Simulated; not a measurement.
Write a Python script for the DFT code, driven from Python that makes a convergence test of the k-point mesh of MgCd, space group P-6m2. Level of theory (first run): LDA, PAW, cutoff 530 eV, 3×3×2 k-points, cold smearing of 0.01 eV. The script varies spacing (1/A): 0.8, 0.6, 0.5, 0.4, 0.33.

```xyz
2
Lattice="3.1683 0.0000 0.0000 -1.5842 2.7439 0.0000 0.0000 0.0000 4.9327" Properties=species:S:1:pos:R:3 pbc="T T T"
Mg    0.0000    0.0000    2.4663
Cd    1.5842    0.9146    0.0000
```

The script, `kconv.py`:
```python
"""Convergence of MgCd with the k-point mesh."""

import dft
import pandas as pd


def main() -> None:
    cell = (
        dft.Lattice.of((3.1683, 0.0, 0.0), (-1.5842, 2.7439, 0.0), (0.0, 0.0, 4.9327))
        .atom("Mg", (0.0, 0.0, 0.5))
        .atom("Cd", (2 / 3, 1 / 3, 0.0))
    )

    setup = (
        cell.calculation()
        .functional("lda")
        .basis(530)
        .occupations("Marzari-Vanderbilt", width=10 * dft.meV)
        .band_table()
    )

    rows = []
    for value in [0.8, 0.6, 0.5, 0.4, 0.33]:
        rep = setup.kpoints(spacing=value).run(threads=1, backend="cpu").report
        rows.append((value, rep["free_energy_ev"] / len(rep["lattice"]["sites"]), rep["n_iterations"], rep["gap_by_band_count_ev"], rep["n_kpoints"]))

    table = pd.DataFrame(rows, columns=["spacing (1/A)", "F/atom (eV)", "iterations", "gap by band count (eV)", "k-points"])
    print(table.round(5).to_string(index=False))

    # the last row is the reference
    for row in rows[:-1]:
        shift = 1000 * (row[1] - rows[-1][1])
        print(f"{row[0]}: {shift:+.2f} meV/atom" + ("  (within 1 meV)" if abs(shift) < 1 else ""))


if __name__ == "__main__":
    main()
```

```console
$ python kconv.py
DeckWarning: 10 symmetry operations that the atoms keep within the bar at which the run's group was sought (crystal.symmetry.tolerance 1.0e-5, or twice it) were not taken beside the 2 unitary ones that the detection took (of a slab, those that keep its plane). If the more symmetric cell is meant, write the vectors of [...]
 spacing (1/A)  F/atom (eV)  iterations  gap by band count (eV)  k-points
          0.80  -5009.41197           6                -1.47966        10
          0.60  -5009.84781           6                -1.65562        20
          0.50  -5009.82083           6                -1.64855        26
          0.40  -5009.75618           7                -1.88828        60
          0.33  -5009.81121           6                -1.89122        75
0.8: +399.23 meV/atom
0.6: -36.61 meV/atom
0.5: -9.63 meV/atom
0.4: +55.02 meV/atom
```
(Warnings from the package without file and line, shortened.)

Reading the output:
- A gap by band count of zero or less means overlapping bands, a metal.
- This cell is a computed structure, which may not be the phase found in nature.
- Levels are Kohn-Sham eigenvalues on this mesh, without spin-orbit coupling.
- Shifts are counted from the finest mesh, which is itself no proven limit.
- Cost: roughly 26 core-seconds.

(Lines on the test bed's own set-up are left out of the output.)
